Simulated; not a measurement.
# AlBW(010) (Cmcm bulk, slab 13 Å thick): simulated STM, part 2 of 2

The task: relax AlBW(010) (Cmcm bulk, slab 13 Å thick) and compute the vacuum tail of its states by energy, as an STM tip samples it.

DFT PBE, scalar-relativistic, plane waves, PAW.

**3. Densities by energy window**

The windows are in eV from the zero of bias; a denser mesh resolves them.

Contents of input.yaml:

```yaml
crystal:
  lattice:
    - [3.102, 0.0, 0.0]
    - [0.0, 3.2016, 0.0]
    - [0.0, 0.0, 29.4991790932]
  atoms:
    - { symbol: Al, position: [0.75, 0.0, 0.2881436115] }
    - { symbol: W, position: [0.25, 0.5, 0.3397335816] }
    - { symbol: B, position: [0.75, 0.0, 0.3654154218] }
    - { symbol: B, position: [0.25, 0.0, 0.398884798] }
    - { symbol: W, position: [0.75, 0.5, 0.4245666383] }
    - { symbol: Al, position: [0.25, 0.0, 0.4761566084] }
    - { symbol: Al, position: [0.75, 0.5, 0.5246849559] }
    - { symbol: W, position: [0.25, 0.0, 0.5769296574] }
    - { symbol: B, position: [0.75, 0.5, 0.6038223077] }
    - { symbol: B, position: [0.25, 0.5, 0.6366831361] }
    - { symbol: W, position: [0.75, 0.0, 0.6616162166] }
    - { symbol: Al, position: [0.25, 0.5, 0.7164460586] }
basis:
  ecutwfc: 420
  fft_grid_basis: typed
kpoints:
  mp_grid: { grid: [19, 18, 1] }
hamiltonian:
  xc: pbe
scf:
  occupations: { method: gaussian, width: 0.1 }
output:
  forces: true
  eigenvalues: true
  band_densities:
    - { e_range: [-2.0, -1.0] }
    - { e_range: [-1.0, -0.5] }
    - { e_range: [-0.5, -0.25] }
    - { e_range: [-0.25, 0.0] }
    - { e_range: [0.0, 0.25] }
    - { e_range: [0.25, 0.5] }
    - { e_range: [0.5, 1.0] }
    - { e_range: [1.0, 1.5] }
  band_residual_tolerance: 1.0e-05
  write_potential: true
  elf: true
  write_density: true
  volumetric_format: npy
efield:
  axis: 3
  dipole_correction: true
  ramp_width: 0.04
checkpoint:
  read: start.run
  write: ck
  compress: false
  write_wavefunctions: false
  write_every: 100000
```

Command:

```console
$ dft run input.yaml --threads 1 --pin off --max-ram 2211MiB --backend cpu --events-out ev --progress --plain --runs-dir out
```

Standard output:

```text
Warning: RAYON_NUM_THREADS=1 ignored (pool sized by the plan → 1); use --threads N
Engine: dft, aarch64-unknown-linux-gnu
Pseudopotentials: kind: paw
Pseudopotential: Al, paw, valence charge 3, recommended cutoff 420 eV (normal), Al.paw
Pseudopotential: W, paw, valence charge 14, recommended cutoff 420 eV (normal), W.paw
Pseudopotential: B, paw, valence charge 3, recommended cutoff 420 eV (normal), B.paw
Functional definition: PBE
  parameter kappa = 0.804
  parameter beta = 0.06672455060314922
  exchange = pbe_x(kappa = kappa, mu = beta*pi^2/3)
  correlation = pbe_c(beta = beta)
Crystal: 12 atoms, lattice volume = 292.967 Å³
Basis set: ecut = 420 eV, 5767 PW (Γ), exchange–correlation on 48×48×400 points (8 copies of the dense FFT grid, shifted against one another)
Bands: 52, of which v1, the nominal top of the filled ones, is band 40 counted from 1 (39 counted from 0)
Symmetry: 4 space group operations
Space group: Pmm2 (ITA 25), of the structure as read, at distance tolerance 6.6e-5 Å
k-points: 100 of 342
Non-local potential: Al, projectors of the file, l = 0: 2, l = 1: 2, l = 2: 1
Non-local potential: W, projectors of the file, l = 0: 3, l = 1: 2, l = 2: 2, l = 3: 1
Non-local potential: B, projectors of the file, l = 0: 2, l = 1: 2, l = 2: 1
PAW form: soft (Blöchl's): semilocal exchange-correlation on the pseudo side does not see the compensation charge
PAW one-centre angular grid: Al, 110 points (default); XC on 64 Gauss nodes
PAW one-centre angular grid: W, 590 points (default); XC on 64 Gauss nodes
PAW one-centre angular grid: B, 110 points (default); XC on 64 Gauss nodes
Initial density: read from a saved state, or passed on in memory by an earlier SCF of this step, an earlier step, the calling program or the single point that the run made first
Initial wavefunctions: pseudopotential atomic-orbital guess
Functional: x = pbe(κ = 0.804, μ = 0.2195149727645171), c = pbe(β = 0.06672455060314922)
iter 1 solved again at ethr=1.13e-5 eV; its pass at ethr=3.10e-3 eV (dr2=9.01e-3 eV) is discarded
SCF iter   1: F=—  HF=-44314.150544 eV  |F-HF|=—  |Δ(HF+E_count)|=         —  Δρ=9.44e-4  dr2=7.89e-3  ethr=1.13e-5  p=-0.017 e·Å  D=-1.03e-2 V/Å  ΔV_dip=0.30 eV  dr2_dipole=9.95e-6  V_vac-E_F(+/−)=3.55/3.25 eV  ⟨swp⟩=2.7  Hψ=39171  notcnv=0
efield: sawtooth ramp at fractional position 0.9800 (handed on by an earlier solve), width 0.0400; the density the first Hamiltonian is built on has a dipole p = -0.017 e·Å; the dipole correction subtracts the counter field D = -1.03e-2 V/Å, which shifts the + side's vacuum level by +0.30 eV against the − side's; the planar-averaged density in the ramp window peaks in size at 9.4e-7 e/Å³
preconditioner: auto → LDOS  [metal: Δε(μ)=0.007 eV  Ē_g=7.132 eV  σ=0.100 eV  W_gap=0.04  n_scr=56 (ndim 8)  ℏωp=15.0 eV  f_vac=0.450  D(μ)=5.06/eV (n_scr^D=16)  β→1.0]
SCF iter   2: F=—  HF=-44314.149972 eV  |F-HF|=—  |Δ(HF+E_count)|=   5.72e-4  Δρ=2.08e-4  dr2=2.23e-4  ethr=9.86e-6  p=-0.017 e·Å  D=-1.06e-2 V/Å  ΔV_dip=0.31 eV  dr2_dipole=1.23e-5  V_vac-E_F(+/−)=3.54/3.23 eV  ⟨swp⟩=2.2  Hψ=6433  notcnv=0
SCF iter   3: F=—  HF=-44314.150016 eV  |F-HF|=—  |Δ(HF+E_count)|=   4.44e-5  Δρ=8.41e-5  dr2=6.00e-5  ethr=2.79e-7  p=-0.017 e·Å  D=-1.05e-2 V/Å  ΔV_dip=0.31 eV  dr2_dipole=1.14e-7  V_vac-E_F(+/−)=3.53/3.22 eV  ⟨swp⟩=2.6  Hψ=9808  notcnv=0
SCF iter   4: F=—  HF=-44314.149749 eV  |F-HF|=—  |Δ(HF+E_count)|=   2.67e-4  Δρ=2.64e-5  dr2=8.67e-6  ethr=7.50e-8  p=-0.017 e·Å  D=-1.05e-2 V/Å  ΔV_dip=0.31 eV  dr2_dipole=2.42e-8  V_vac-E_F(+/−)=3.53/3.22 eV  ⟨swp⟩=2.4  Hψ=9098  notcnv=0
SCF iter   5: F=—  HF=-44314.149749 eV  |F-HF|=—  |Δ(HF+E_count)|=   3.56e-7  Δρ=1.26e-5  dr2=2.42e-6  ethr=1.08e-8  p=-0.017 e·Å  D=-1.05e-2 V/Å  ΔV_dip=0.31 eV  dr2_dipole=2.46e-8  V_vac-E_F(+/−)=3.53/3.22 eV  ⟨swp⟩=3.2  Hψ=10113  notcnv=0
SCF iter   6: F=—  HF=-44314.149749 eV  |F-HF|=—  |Δ(HF+E_count)|=   5.70e-8  Δρ=5.67e-6  dr2=5.03e-7  ethr=3.03e-9  p=-0.017 e·Å  D=-1.05e-2 V/Å  ΔV_dip=0.31 eV  dr2_dipole=1.04e-9  V_vac-E_F(+/−)=3.53/3.22 eV  ⟨swp⟩=2.2  Hψ=6822  notcnv=0
SCF iter   7: F=-44314.149749 eV  HF=-44314.149749 eV  |F-HF|=1.17e-8  |Δ(HF+E_count)|=   4.39e-8  Δρ=2.59e-6  dr2=6.46e-8  ethr=1.25e-10  p=-0.017 e·Å  D=-1.04e-2 V/Å  ΔV_dip=0.31 eV  dr2_dipole=5.53e-13  V_vac-E_F(+/−)=3.52/3.22 eV  ⟨swp⟩=27.5  Hψ=57039  notcnv=0
SCF 1 converged in 7 iterations: F = -44314.149749 eV  dr2 = 6.46e-8
NSCF: frozen V_eff on 3 k-points
efield: sawtooth ramp at fractional position 0.9800 (kept from the solve that this one continues, or follows in the run), width 0.0400; the density the first Hamiltonian is built on has a dipole p = -0.017 e·Å; the dipole correction subtracts the counter field D = -1.04e-2 V/Å, which shifts the + side's vacuum level by +0.31 eV against the − side's; the planar-averaged density in the ramp window peaks in size at 8.8e-7 e/Å³
WARN: The output density's exchange-correlation potential varies sharply where the density is thin. Do not read a vacuum level from v_tot or v_xc, or from such a field of the output density. On a cell that repeats whose density bears no net charge and no dipole along the vacuum's axis use v_es (v_loc + v_h of the components); under efield.dipole_correction with no amplitude use v_es + v_field, which holds any external_charges[].barrier, or the levels of the report's work_function block, which leave it out; under a non-zero efield.amplitude the vacuum is tilted and has no level; on a cell that repeats and bears such a dipole with no correction it is tilted too, and efield.dipole_correction with no amplitude gives each side of its ramp a level where efield: is served; in a cell that repeats whose density bears a net charge (total_charge, or a fill off its count) it is curved and has none; of a slab under crystal.periodic whose density bears no net charge use v_es, which has a level on each side, short of where the two are joined; of another it falls or rises all the way out and has none; of a slab beside external_charges read slab_vacuum_level instead, which it has where they leave it neutral. The grid or the basis barely resolves most such structure, and the values can differ between equally converged runs; as a rule a tighter scf.convergence.dr2_threshold does not remove it. Where the density itself ripples (under the LDA too) a higher basis.ecutwfc lessens it. The files hold the spikes' plane waves up to the density's cutoff. Files: v_tot_of_output_density and the like, and their columns of v_z.tsv (output.write_potential); v_xc_of_output_density and the like, and their columns of v_comp_z.tsv (output.write_potential_components). Measured: with its Gaussian average of σ = 0.25 Å subtracted twice, the exchange-correlation potential is over 0.1 eV at 226 of the grid points where the equally averaged density (valence and model cores) is under 1e-3 e/Å³, and 0.315 eV at the most among them, at an averaged density of 2.9e-8 e/Å³. The input density's (outcome.potential() and, of a run that writes arrays, v_tot and v_xc) is over 0.1 eV, so measured, at 18 points of its own thin density, 0.137 eV at the most. See output.write_potential in the manual, Limitations
SCF converged after 7 iterations
Free energy (F): -44314.149749 eV
Harris-Foulkes:  -44314.149749 eV  (|F-HF|=1.17e-8)
Internal energy: -44314.124607 eV  (E = F + TS)
E sigma→0 (E₀):  -44314.137178 eV
Entropy (-TS):   -0.025142 eV (-2.095 meV/atom)
Fermi energy:    6.292414 eV
Dipole field:    D = -0.010449 V/Å  (p = -0.016917 e·Å, saw-weighted, corrected)
Work function:   Φ+ = 3.5234 eV   Φ− = 3.2152 eV
Levels:          The Fermi level and band energies are counted from a zero that moves with the ramp; work functions are not
--- Per-component energies (eV) ---
  E_band       = -1263.229115
  E_kinetic    = 2103.985641
  E_local      = -90910.483971  (includes V_loc(G=0)·N_el)
  E_nonlocal   = 87.133556
  E_hartree    = 44607.581607
  E_xc         = -1360.364898
  E_vxc        = -1230.487912  (∫ρ·V_xc dr)
  E_paw        = -36435.819334  (= ΣΔE_a)
  E_vpaw       = -528.543833  (= ΣTr[D̂ρ^β])
  E_aug_tail   = -0.000239  (compensation charges beyond the density's cutoff)
  E_efield     = 0.000088  (sawtooth field / dipole correction)
  E_vefield    = 0.021924  (∫n·V_field dr)
  E_ewald      = 37593.842942
  E_smearing   = -0.025142  (= −TS)
  E_closure    = -0.000000  (closes the sum)
  Σ components = -44314.149749   (vs F -44314.149749, Δ=0.00e0)
--- Forces (eV/Å), atoms counted from 1 ---
  atom   1  Al     0.00000000     0.00000000    -0.48303191
  atom   2  W      0.00000000     0.00000000     0.49496070
  atom   3  B      0.00000000     0.00000000     0.04374277
  atom   4  B      0.00000000     0.00000000    -0.39476523
  atom   5  W      0.00000000     0.00000000     0.03567720
  atom   6  Al     0.00000000     0.00000000     0.30753715
  atom   7  Al     0.00000000     0.00000000     0.00727528
  atom   8  W      0.00000000     0.00000000     0.02929821
  atom   9  B      0.00000000     0.00000000    -0.05173427
  atom  10  B      0.00000000     0.00000000     0.06246954
  atom  11  W      0.00000000     0.00000000    -0.05300195
  atom  12  Al     0.00000000     0.00000000     0.00161109
  max |Σ_I F_I| component: 3.86e-5 eV/Å
--- Band table (eV; the first three rows and the last of 100) ---
  k-point 0: bands = ["-68.0179", "-68.0156", "-67.9310", "-67.9207", "-32.4472", "-32.4465", "-32.3150", "-32.3046", "-32.2420", "-32.2305", "-32.2231", "-32.2044", "-32.1168", "-32.0917", "-32.0795", "-32.0747", "-7.4500", "-7.3340", "-4.6925", "-3.9629", "-2.6657", "-0.7580", "-0.3377", "1.2111", "1.6642", "1.6796", "1.7544", "1.7708", "1.7906", "1.9240", "1.9992", "2.1198", "2.2162", "3.5189", "5.9313", "6.2248", "6.3559", "6.3871", "6.5336", "6.6259", "6.6996", "6.9073", "7.1280", "7.3201", "7.3970", "7.4108", "7.5818", "8.2120", "8.7210", "9.2787", "9.4039", "9.7124"]
  k-point 1: bands = ["-68.0177", "-68.0153", "-67.9308", "-67.9205", "-32.4463", "-32.4456", "-32.3223", "-32.3118", "-32.2413", "-32.2376", "-32.2224", "-32.2114", "-32.1162", "-32.0910", "-32.0789", "-32.0740", "-7.4021", "-7.2877", "-4.6419", "-3.9049", "-2.6434", "-0.7987", "-0.3380", "1.1213", "1.4433", "1.6590", "1.7505", "1.7686", "1.8733", "1.9511", "2.0261", "2.2565", "2.3600", "3.5431", "5.7229", "6.0510", "6.1796", "6.2064", "6.2730", "6.4243", "6.9139", "7.1370", "7.2412", "7.3400", "7.4404", "7.4566", "7.5004", "8.0833", "8.7657", "9.2719", "9.3959", "9.5577"]
  k-point 2: bands = ["-68.0169", "-68.0146", "-67.9301", "-67.9198", "-32.4438", "-32.4431", "-32.3433", "-32.3327", "-32.2578", "-32.2391", "-32.2315", "-32.2203", "-32.1143", "-32.0892", "-32.0769", "-32.0721", "-7.2617", "-7.1520", "-4.4932", "-3.7336", "-2.5809", "-0.9244", "-0.3422", "0.9705", "1.1685", "1.6323", "1.6873", "1.7005", "1.9430", "2.0145", "2.0895", "2.5397", "2.6789", "3.6096", "5.2151", "5.5955", "5.7425", "5.8062", "6.3433", "6.5037", "6.6122", "6.7418", "7.1478", "7.1609", "7.4610", "7.8004", "8.0184", "8.1463", "8.7046", "8.9567", "9.2831", "9.5357"]
  k-point 99: bands = ["-67.9959", "-67.9937", "-67.9126", "-67.9023", "-32.5236", "-32.5063", "-32.4970", "-32.4888", "-32.4778", "-32.4583", "-32.4371", "-32.4066", "-32.1919", "-32.1829", "-32.1105", "-32.1043", "-4.1194", "-4.0527", "-3.8190", "-3.7382", "-0.2004", "-0.0915", "-0.0526", "0.0806", "0.4207", "0.4457", "0.6358", "0.6589", "1.8240", "1.8311", "3.1597", "3.3041", "3.3337", "3.4687", "4.1097", "4.1133", "4.1299", "4.1736", "6.7743", "6.8027", "6.8183", "6.8370", "8.6155", "8.6207", "8.7045", "8.7539", "8.9595", "8.9876", "9.2195", "9.2454", "9.7847", "9.9925"]
--- Band densities, each state counted as filled ---
  window                                       electrons  max residual (eV)  cut levels
  e_range: [-2, -1]                             4.590643             3.5e-9           0
  e_range: [-1, -0.5]                           1.859649             3.5e-9           0
  e_range: [-0.5, -0.25]                        0.953216             3.5e-9           0
  e_range: [-0.25, 0]                           1.000000             5.2e-9           0
  e_range: [0, 0.25]                            1.198830             4.6e-6           0
  e_range: [0.25, 0.5]                          1.847953             3.8e-6           0
  e_range: [0.5, 1]                             3.029240             3.5e-6           0
  e_range: [1, 1.5]                             2.292398             3.3e-6           0
```

Wall time 7.6 min (1 thread of Arm Neoverse N1, shared host); peak memory 1.2 GiB.

This gives work function 3.52 eV (top face), 3.22 eV (bottom face); dipole along +c -0.017 e·Å per cell.

band_densities.tsv:

```
# window	n_electrons	max_residual_ev	n_cut_levels
# fermi_ev = 6.292414
# range_zeros_ev = 6.292414
# range_zeros_ev: from where a range's energies are measured, in spin up and in spin down where the run solves two channels
e_range_-2_-1	4.590643	3.487e-9	0
e_range_-1_-0.5	1.859649	3.518e-9	0
e_range_-0.5_-0.25	0.953216	3.514e-9	0
e_range_-0.25_0	1.000000	5.240e-9	0
e_range_0_0.25	1.198830	4.632e-6	0
e_range_0.25_0.5	1.847953	3.781e-6	0
e_range_0.5_1	3.029240	3.479e-6	0
e_range_1_1.5	2.292398	3.344e-6	0
```

**4. Simulated images**

The STM signal is simulated in the Tersoff–Hamann approximation, with heights counted from the topmost nucleus.

Images at several biases, each described by its contrast.

```json
{"bias": "−2.00 V", "height (Å)": "2.5", "bright/dark": "3.2", "brightest over": "top Al atoms"}
{"bias": "−1.00 V", "height (Å)": "2.5", "bright/dark": "3.3", "brightest over": "top Al atoms"}
{"bias": "−0.50 V", "height (Å)": "2.5", "bright/dark": "3.6", "brightest over": "top Al atoms"}
{"bias": "−0.25 V", "height (Å)": "2.5", "bright/dark": "3.5", "brightest over": "top Al atoms"}
{"bias": "+0.25 V", "height (Å)": "2.5", "bright/dark": "2.6", "brightest over": "top Al atoms"}
{"bias": "+0.50 V", "height (Å)": "2.5", "bright/dark": "2.8", "brightest over": "top Al atoms"}
{"bias": "+1.00 V", "height (Å)": "2.5", "bright/dark": "3.4", "brightest over": "top Al atoms"}
{"bias": "+1.50 V", "height (Å)": "2.5", "bright/dark": "3.4", "brightest over": "top Al atoms"}
```

The slab has states at the Fermi level, though not all of them need reach the top face. Its work function (top face) is 3.52 eV.

Constant-current image at a set point of 8.5 × 10⁻⁴ e/Å³, bias −0.25 V (filled states), over one surface cell. Columns run along a, rows up along b; exposed atoms at Al (0.25, 0.50), W (0.75, 0.00).

Values in pm, 16 rows by 16 columns:
```
39.24 46.69 52.10 55.29 56.34 55.29 52.10 46.69 39.24 29.86 19.36 10.12  6.06 10.12 19.36 29.86
46.55 53.27 58.06 60.96 61.92 60.96 58.06 53.27 46.55 38.43 29.67 22.22 19.23 22.22 29.67 38.43
55.27 61.07 65.38 68.00 68.88 68.00 65.38 61.07 55.27 48.24 40.95 35.17 32.82 35.17 40.95 48.24
63.29 68.51 72.41 74.79 75.59 74.79 72.41 68.51 63.29 57.17 50.95 45.98 44.06 45.98 50.95 57.17
69.87 74.65 78.25 80.45 81.20 80.45 78.25 74.65 69.87 64.31 58.78 54.51 52.85 54.51 58.78 64.31
74.66 79.14 82.54 84.64 85.35 84.64 82.54 79.14 74.66 69.47 64.33 60.39 58.89 60.39 64.33 69.47
77.54 81.87 85.15 87.18 87.87 87.18 85.15 81.87 77.54 72.57 67.65 63.89 62.46 63.89 67.65 72.57
78.50 82.78 86.02 88.04 88.72 88.04 86.02 82.78 78.50 73.60 68.75 65.05 63.65 65.05 68.75 73.60
77.54 81.87 85.15 87.18 87.87 87.18 85.15 81.87 77.54 72.57 67.65 63.89 62.46 63.89 67.65 72.57
74.66 79.14 82.54 84.64 85.35 84.64 82.54 79.14 74.66 69.47 64.33 60.39 58.89 60.39 64.33 69.47
69.87 74.65 78.25 80.45 81.20 80.45 78.25 74.65 69.87 64.31 58.78 54.51 52.85 54.51 58.78 64.31
63.29 68.51 72.41 74.79 75.59 74.79 72.41 68.51 63.29 57.17 50.95 45.98 44.06 45.98 50.95 57.17
55.27 61.07 65.38 68.00 68.88 68.00 65.38 61.07 55.27 48.24 40.95 35.17 32.82 35.17 40.95 48.24
46.55 53.27 58.06 60.96 61.92 60.96 58.06 53.27 46.55 38.43 29.67 22.22 19.23 22.22 29.67 38.43
39.24 46.69 52.10 55.29 56.34 55.29 52.10 46.69 39.24 29.86 19.36 10.12  6.06 10.12 19.36 29.86
36.27 44.05 49.67 53.03 54.14 53.03 49.67 44.05 36.27 26.20 14.98  4.48  0.00  4.48 14.98 26.20
```

The brightest spots lie over the top Al atoms; the darkest points are over the W atoms about 1.6 Å below the slab's top atoms. The corrugation is 89 pm at a mean tip height of 2.4 Å.

Constant-current image at a set point of 7.6 × 10⁻⁴ e/Å³, bias +0.25 V (empty states), over one surface cell. Columns run along a, rows up along b; exposed atoms at Al (0.25, 0.50), W (0.75, 0.00).

Ten even steps from '0' (0.00 pm) to '9' (37.90 pm):
```
2344444322100012
3455555432211122
4566666544322234
6677777665433345
7788888776554556
7889998877655567
8899999887666667
8999999987766677
8899999887666667
7889998877655567
7788888776554556
6677777665433345
4566666544322234
3455555432211122
2344444322100012
2344444321000001
```

The brightest spots lie over the top Al atoms; the darkest points are over the W atoms about 1.6 Å below the slab's top atoms. The corrugation is 38 pm at a mean tip height of 3.0 Å.

**5. Decay, spin and depth**

Decay of the current with height.

Near 4 Å the plane average falls as exp(−2.05 z/Å), a factor of 7.8 per ångström, which gives an apparent barrier of 4.0 eV (0.952 eV Å² times the slope squared). The vacuum level lies 3.52 eV above zero bias.

Shares of each window's states by atomic plane (%), top plane first:

```csv
window (eV),states,1 Al,2 W,3 B,4 B,5 W,6 Al,7 Al,8 W
-2 to -1,4.59,5,10,5,6,14,11,10,13
-1 to -0.5,1.86,13,13,6,4,9,6,5,9
-0.5 to -0.25,0.95,12,12,5,4,10,5,5,10
-0.25 to +0,1.00,19,12,5,4,8,4,3,8
+0 to +0.25,1.20,23,12,5,4,7,3,3,6
+0.25 to +0.5,1.85,21,10,5,3,6,3,3,6
+0.5 to +1,3.03,22,9,4,3,7,3,3,7
+1 to +1.5,2.29,6,11,5,5,14,7,7,14
```

**6. What came out**

This closing draws on all 2 parts.

```
                            quantity         value
             work function, top face       3.52 eV
         gap of the slab on its mesh  none (metal)
corrugation at −0.25 V, tip 2.4 Å up         89 pm
corrugation at +0.25 V, tip 3.0 Å up         38 pm
```

What this shows: At −0.25 V the brightest spots lie over the top Al atoms; the darkest points are over the W atoms about 1.6 Å below the slab's top atoms. At +0.25 V the brightest spots lie over the top Al atoms; the darkest points are over the W atoms about 1.6 Å below the slab's top atoms. The model has an s-wave tip and no tip-sample forces.
